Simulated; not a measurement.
**SrCd: restoring forces**

SrCd is deformed so: atom 2 (Cd) moved by (0.085, 0.085, 0.000) Å. What stress and forces result, by LAPW, PAW and all-electron datasets made for the crystal?

Computed with an electronic-structure code (DFT r²SCAN, scalar-relativistic, unless a step's input says otherwise).

**1. The starting structure**

Symmetry: Pm-3m, No. 221, cubic system. Conventional cell: a = 4.036 Å, b = 4.036 Å, c = 4.036 Å, α = 90.00°, β = 90.00°, γ = 90.00°. Sr (site symmetry m-3m) has 8 Cd at 3.49 Å as nearest neighbours. Cd (site symmetry m-3m) is surrounded by 8 Sr at 3.49 Å.

Coordinates:

```cif
data_structure
_symmetry_space_group_name_H-M 'Pm-3m'
_symmetry_Int_Tables_number 221
_cell_length_a 4.0356
_cell_length_b 4.0356
_cell_length_c 4.0356
_cell_angle_alpha 90.000
_cell_angle_beta 90.000
_cell_angle_gamma 90.000
_cell_volume 65.73
loop_
_atom_site_label
_atom_site_type_symbol
_atom_site_symmetry_multiplicity
_atom_site_Wyckoff_symbol
_atom_site_fract_x
_atom_site_fract_y
_atom_site_fract_z
_atom_site_occupancy
Sr1 Sr 1 b 0.50000 0.50000 0.50000 1
Cd1 Cd 1 a 0.00000 0.00000 0.00000 1
```

The file gives the conventional cell by its symmetry; the runs use the cell typed in the input.

Atoms are numbered in the order of the input: Sr1, Cd2.

**2. The deformed structure**

Space group Pm-3m before, Amm2 after.

**3. Full-potential LAPW**

input.yaml

```yaml
crystal:
  lattice:
    - [4.03562997, 0.0, 0.0]
    - [0.0, 4.03562997, 0.0]
    - [0.0, 0.0, 4.03562997]
  atoms:
    - { symbol: Sr, position: [0.5, 0.5, 0.5] }
    - { symbol: Cd, position: [0.0210259614, 0.0210259614, 0.0] }
kpoints:
  mp_grid: { grid: [9, 9, 9] }
scf:
  occupations: { method: fermi_dirac, width: 0.05 }
hamiltonian:
  xc: r2scan
  pseudopotentials: { kind: all_electron, lapw: { basis_error: 0.0005 } }
output:
  forces: true
  stress: true
  eigenvalues: true
```

Started as:

```sh
> dft run input.yaml --threads 1 --pin off --max-ram 2048MiB --backend cpu --events-out ev --progress --plain --runs-dir out
```

What it wrote, shortened:

```text
LAPW: plane waves up to 6.389 Å⁻¹, error target 5.0e-4 eV per atom; small_component_spin mean_spin; Sr in spheres of 1.614 Å, 26 of its electrons in bands, Dirac shells []; Cd in spheres of 1.784 Å, 20 of its electrons in bands, Dirac shells []
[...]
Pseudopotentials: kind: all_electron
Pseudopotential: Sr, LAPW, valence charge 26, Koelling and Harmon's equation, gaussian nucleus
Pseudopotential: Cd, LAPW, valence charge 20, Koelling and Harmon's equation, gaussian nucleus
Functional definition: r2SCAN
[...]
Crystal: 2 atoms, lattice volume = 65.726 Å³
Basis set: ecut = 155.51586974581554 eV, 257 PW (Γ), exchange–correlation at level 3
Bands: 28, of which v1, the nominal top of the filled ones, is band 23 counted from 1 (22 counted from 0)
Symmetry: 4 space group operations
Space group: Amm2 (ITA 38), of the structure as read, at distance tolerance 4.0e-5 Å
k-points: 125 of 729 (time reversal used)
[...]
SCF iter   1: F=—  HF=-238791.049674 eV  |F-HF|=—  |Δ(HF+E_count)|=         —  Δρ=5.60e-3  dr2=2.09e-2  dr2_τ=8.25e-2  ethr=4.55e-5  ⟨swp⟩=3.2  Hψ=22849  notcnv=0
[...]
the basis was enlarged: its passes take 1.5 MiB over the memory plan, 1 of 1 planned eigensolver slots
[...]
SCF iter  10: F=-238791.119955 eV  HF=-238791.119955 eV  |F-HF|=1.54e-9  |Δ(HF+E_count)|=   1.21e-7  Δρ=3.96e-6  dr2=1.60e-8  dr2_τ=3.52e-8  ethr=2.76e-10  ⟨swp⟩=3.0  Hψ=11195  notcnv=0
[...]
SCF converged after 10 iterations
Free energy (F): -238791.119955 eV
[...]
E sigma→0 (E₀):  -238791.115245 eV
Entropy (-TS):   -0.009421 eV (-4.711 meV/atom)
Fermi energy:    10.064542 eV
[...]
--- Forces (eV/Å), atoms counted from 1 ---
  atom   1  Sr     0.16691488     0.16691488     0.00000000
  atom   2  Cd    -0.16690173    -0.16690173     0.00000000
[...]
--- Stress (GPa, compression-positive) ---
        0.169711       0.107666       0.000000
        0.107666       0.169711       0.000000
        0.000000       0.000000       0.216383
  P = ⅓ Tr σ = 0.1853 GPa (1.853 kbar)
--- Band table (eV; the first three rows and the last of 125) ---
[...]
```

Run time: 60 s. Hardware: 1 thread of Intel Xeon Platinum 8488C (Sapphire Rapids), shared host.

This run gives: pressure 0.19 GPa; no gap; largest force 0.236 eV/Å.

**4. Frozen-core PAW**

Edit input.yaml of step 3 so:

```diff
@@ -14,3 +14,3 @@
   xc: r2scan
-  pseudopotentials: { kind: all_electron, lapw: { basis_error: 0.0005 } }
+  pseudopotentials: { kind: paw }
 output:
@@ -19 +19,2 @@
   eigenvalues: true
+  efg: { contact_densities: true }
```

Started as:

```sh
> dft run input.yaml --threads 1 --pin off --max-ram 2048MiB --backend cpu --events-out ev --progress --plain --runs-dir out
```

What it wrote, shortened:

```text
Sr, Cd: output.efg is read without spin–orbit coupling, which moves field gradients at and beside such atoms by some per cent and up to a factor of two; PAW files take it under magnetization.noncollinear and magnetization.spin_orbit
[...]
Pseudopotentials: kind: paw
Pseudopotential: Sr, paw, valence charge 10, recommended cutoff 500 eV (meta_gga)
Pseudopotential: Cd, paw, valence charge 20, recommended cutoff 500 eV (meta_gga)
[... 1 set-up line as earlier in the session ...]
[...]
Crystal: 2 atoms, lattice volume = 65.726 Å³
Basis set: ecut = 500 eV, 1743 PW (Γ), exchange–correlation on 120×120×120 points (64 copies of the dense FFT grid, shifted against one another)
Bands: 19, of which v1, the nominal top of the filled ones, is band 15 counted from 1 (14 counted from 0)
[... 2 set-up lines as earlier in the session ...]
[...]
  atom   1  Sr     0.16660287     0.16660287     0.00000000
  atom   2  Cd    -0.16666488    -0.16666488     0.00000000
[...]
--- Stress (GPa, compression-positive) ---
        0.166178       0.107948       0.000000
        0.107948       0.166178       0.000000
        0.000000       0.000000       0.212675
  P = ⅓ Tr σ = 0.1817 GPa (1.817 kbar)
--- PAW observables at the nuclei: V_zz in 10²¹ V/m², potentials from the cell's mean, atoms counted from 1 ---
  atom   1  Sr V_zz =    -0.031735   η = 0.2550   by run symmetry: allowed
            electrostatic potential = -5508.060798 V   contact ρ = 400768.373177 e/Å³
  atom   2  Cd V_zz =    +0.139329   η = 0.8441   by run symmetry: allowed
            electrostatic potential = -7704.853573 V   contact ρ = 1035302.442820 e/Å³
--- Band table (eV; the first three rows and the last of 125) ---
  k-point 0: bands = ["-96.6758", "-56.7972", "-56.7966", "-56.7951", "-28.2635", "-9.5886", "-9.5873", "-9.5864", "-0.1120", "-0.1103", "0.0389", "0.0426", "0.0429", "2.9132", "10.5275", "10.5454", "13.0468", "13.0690", "13.0977"]
[...]
```

Wall time 25 s (1 thread of Intel Xeon Platinum 8488C (Sapphire Rapids), shared host).

This run gives: pressure 0.18 GPa; no gap; largest force 0.236 eV/Å; Vzz Sr1 -0.03 (η = 0.25), Cd2 0.14 (η = 0.84) (10²¹ V/m²).

**5. All-electron PAW on datasets made for the crystal**

Edit input.yaml of step 4 so:

```diff
@@ -14,3 +14,3 @@
   xc: r2scan
-  pseudopotentials: { kind: paw }
+  pseudopotentials: { kind: all_electron, datasets: crystal }
 output:
```

Started as:

```sh
> dft run input.yaml --threads 1 --pin off --max-ram 2048MiB --backend cpu --events-out ev --progress --plain --runs-dir out
```

What it wrote, shortened:

```text
[...]
band count auto-derived: 22 (N_el = 30.0; filled up to band 15; 19 by the electrons, moments and atoms)
Sr, Cd: output.efg is read without spin–orbit coupling, which moves field gradients at and beside such atoms by some per cent and up to a factor of two; PAW files take it under magnetization.noncollinear and magnetization.spin_orbit
[...]
[... 1 set-up line as earlier in the session ...]
Pseudopotential: Sr, paw, valence charge 10, recommended cutoff 240 eV (normal), Koelling and Harmon's equation, gaussian nucleus
Pseudopotential: Cd, paw, valence charge 20, recommended cutoff 240 eV (normal), Koelling and Harmon's equation, gaussian nucleus
[... 1 set-up line as earlier in the session ...]
[...]
Crystal: 2 atoms, lattice volume = 65.726 Å³
Basis set: ecut = 240 eV, 515 PW (Γ), exchange–correlation on 81×81×81 points (27 copies of the dense FFT grid, shifted against one another)
[...]
  atom   1  Sr     0.16680497     0.16680497     0.00000000
  atom   2  Cd    -0.16680717    -0.16680717     0.00000000
[...]
--- Stress (GPa, compression-positive) ---
        0.168100       0.107995       0.000000
        0.107995       0.168100       0.000000
        0.000000       0.000000       0.214712
  P = ⅓ Tr σ = 0.1836 GPa (1.836 kbar)
--- PAW observables at the nuclei: V_zz in 10²¹ V/m², potentials from the cell's mean, atoms counted from 1 ---
  atom   1  Sr V_zz =    -0.031506   η = 0.2696   by run symmetry: allowed
            electrostatic potential = -5508.644113 V   contact ρ = 400526.510300 e/Å³
  atom   2  Cd V_zz =    +0.142791   η = 0.8281   by run symmetry: allowed
            electrostatic potential = -7705.380047 V   contact ρ = 1034250.358993 e/Å³
--- Band table (eV; the first three rows and the last of 125) ---
  k-point 0: bands = ["-95.5722", "-55.6907", "-55.6901", "-55.6887", "-27.1452", "-8.4691", "-8.4678", "-8.4669", "1.0057", "1.0073", "1.1563", "1.1600", "1.1602", "4.0358", "11.6484", "11.6663", "14.1682", "14.1905", "14.2192", "15.6175"]
[...]
```

Wall time 67 s (1 thread of Intel Xeon Platinum 8488C (Sapphire Rapids), shared host).

Result: pressure 0.18 GPa; no gap; largest force 0.236 eV/Å; Vzz Sr1 -0.03 (η = 0.27), Cd2 0.14 (η = 0.83) (10²¹ V/m²).

**6. Stress and forces compared**

Stress (GPa, compression positive):

```csv
method,xx,yy,zz,yz,xz,xy
LAPW,0.17,0.17,0.22,0.00,0.00,0.11
PAW,0.17,0.17,0.21,0.00,0.00,0.11
crystal datasets,0.17,0.17,0.21,0.00,0.00,0.11
```

Forces (eV/Å):

```csv
atom,LAPW x,LAPW y,LAPW z,PAW x,PAW y,PAW z,crystal datasets x,crystal datasets y,crystal datasets z
Sr1,0.167,0.167,0.000,0.167,0.167,0.000,0.167,0.167,0.000
Cd2,-0.167,-0.167,0.000,-0.167,-0.167,0.000,-0.167,-0.167,0.000
```

```
          method  pressure (GPa)  largest force (eV/Å)  Vzz Sr1 (10²¹ V/m²)  Vzz Cd2 (10²¹ V/m²)  SCF cycles, all passes  time
            LAPW            0.19                 0.236                    –                    –                      10  60 s
             PAW            0.18                 0.236                -0.03                 0.14                       7  25 s
crystal datasets            0.18                 0.236                -0.03                 0.14                      11  67 s
```

**7. Outcome**

```
                                 quantity                                           value
                                 pressure  LAPW 0.19, PAW 0.18, crystal datasets 0.18 GPa
largest shear or deviatoric stress (LAPW)                                        0.11 GPa
              force on Cd2 along the move                                     -0.236 eV/Å
```

**Reading.** Cd2 feels a force against its move, a stiffness of 1.97 eV/Å² with all periodic images moving together. No run of the undeformed cell stands beside it, so the pressure holds what the given cell had before the change. PAW: stress within 0.01 GPa of LAPW, forces within 1 meV/Å. Crystal datasets: stress within 0.01 GPa of LAPW, forces within 1 meV/Å.
